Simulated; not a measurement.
# Co₂Ge: a prediction, then the measurements

Computed with DFT PBEsol, scalar-relativistic, plane waves, PAW.

Plane waves to 420 eV, a k mesh through Γ of 12×12×8 on the computed 6-atom cell and Gaussian smearing (0.10 eV); no spin polarisation.

Relaxed structure, symmetry kept:

```
Co Ge
1.0
     3.94742    0.00000    0.00000
    -1.97371    3.41856    0.00000
     0.00000    0.00000    4.93151
Co Ge
4 2
Direct
  0.66667 0.33333 0.25000
  0.00000 0.00000 0.50000
  0.00000 0.00000 0.00000
  0.33333 0.66667 0.75000
  0.33333 0.66667 0.25000
  0.66667 0.33333 0.75000
```

```
Space group                                                       : P6_3/mmc (No. 194)
Volume per atom                                                   : 11.09 Å³
Formation energy from the elements' standard states (uncorrected) : -0.156 eV/atom
Kohn–Sham band gap                                                : none (metal)
Density of states at the Fermi level                              : 5.55 states/eV per cell
Löwdin character within 0.5 eV of the Fermi level                 : Co 3d 92 %
Bulk modulus                                                      : 230 GPa
Its pressure derivative                                           : 4.7
Bader charges (e)                                                 : Co (2 in the cell) -0.22, Co (2 in the cell) 0.02, Ge (2 in the cell) 0.19
```

Spin polarisation was left out, and a magnetic state may lie lower.

A ferromagnetic start lost its moments in a first run, so spin was left out; other magnetic orders weren't tried.

**What was measured.**

From “Structure and Magnetism of Co2Ge Nanoparticles”, 2019, pmc:6836187, for a bulk crystal of Co2Ge: lattice constant a 3.914 Å; lattice constant c 5.004 Å.

A measured lattice constant a of Co2Ge is 3.914 Å (quoted in the paper above); the calculated 3.947 Å misses it by +0.9 %. Against the measured lattice constant c of Co2Ge, 5.004 Å (quoted in the paper above), the calculated 4.932 Å is off by -1.4 %. The calculation is for 0 K without zero-point motion. The calculated magnetic order may not be the real one, and cell, gap and energy hang on it, so these differences aren't the functional's alone.

Timing: 11 of the runs behind this (inputs of 2 to 6 atoms) needed 0.92 s to 4.1 min of wall time each (median 2.3 min), on 1 to 4 threads of Arm Neoverse N1 (where recorded). Of these: PBEsol fixed-volume relaxation (7 runs), 2 to 2.5 min each on one thread; PBEsol cell relaxation, 2.8 min on one thread; PBEsol single point, 4.1 min on one thread. Launch command of the longest: `dft run input.yaml --threads 1 --pin off --max-ram 2560MiB --backend cpu --events-out ev --progress --plain --runs-dir out`. Each time covers all that its run computed. Some hosts were shared, so the times are rough. The program was a development build.
